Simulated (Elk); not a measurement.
Crystal: MgTe.

```
Te Mg
1.0
     0.00000    3.23200    3.23200
     3.23200    0.00000    3.23200
     3.23200    3.23200    0.00000
Te Mg
1 1
Direct
  0.25000 0.25000 0.25000
  0.00000 0.00000 0.00000
```

The cell comes from a database or a generator and needn't be the stable form of this composition.

Base run:

- Program: Elk 11.2.3 (patched build)
- Functional: TB-mBJ
- Potentials or basis: APW+lo
- rgkmax: 8
- k mesh: 7 × 7 × 7
- Occupations: fermi-dirac, width 0.05 eV
- Spin: no spin polarisation

Its results: band gap on the k mesh 3.52 eV, direct.

Problem. The run is repeated on the same cell with these changes: functional from TB-mBJ to PBEsol. What comes out?

Solution. Band gap on the k mesh 2.30 eV, direct.

Caveats: spin-orbit coupling is left out, which moves the levels of the heavy elements; some core charge leaks from the spheres; this is a model potential without an energy functional, so only levels have meaning (some runs).

Wall times with 2 atoms in the input: PBEsol band structure, 20 s; TB-mBJ band structure, 76 s. They ran on 2 threads of Arm Neoverse V2. Launch command: `OMP_NUM_THREADS=2 elk`. Each time covers all that its run computed. The hosts were shared, so the times are rough.
